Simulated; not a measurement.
Runs of the program on BeSe. It takes space group F-43m (No. 216, cubic). Conventional cell: a = 5.070 Å, b = 5.070 Å, c = 5.070 Å, α = 90.00°, β = 90.00°, γ = 90.00°. Se (site symmetry -43m) has 4 Be at 2.20 Å as nearest neighbours. Around Be (site symmetry -43m) lie 4 Se at 2.20 Å.

```tsv
cell	gap on the mesh (eV)	pressure (GPa)
relaxed to 20 GPa	2.11	20.0
relaxed to 30 GPa	1.93	30.0
relaxed to 5 GPa	(b)	5.0
relaxed	(a)	0.0
relaxed to 10 GPa	2.31	10.0
```

Alike in all rows: task relaxation of cell and atoms; level PBEsol; potentials or basis all-electron LAPW, scalar-relativistic; no spin polarisation; k mesh 9 × 9 × 9; smearing fermi-dirac 0.05 eV; basis error allowed 0.001 eV/atom.

Q: Fill in the values left out.

A: (a) 2.55; (b) 2.42.

Caveats: an odd mesh through Γ misses points on the zone boundary, where band edges often lie.

A k mesh can miss the band edges, and the runs leave out spin-orbit coupling on Se.

Run times: 5 timed runs behind this (PBEsol cell relaxation; inputs of 2 atoms) took 33 to 50 s of wall time each (median 34 s), on one thread of Arm Neoverse N1. The hosts were shared with other jobs. The program was a development build.
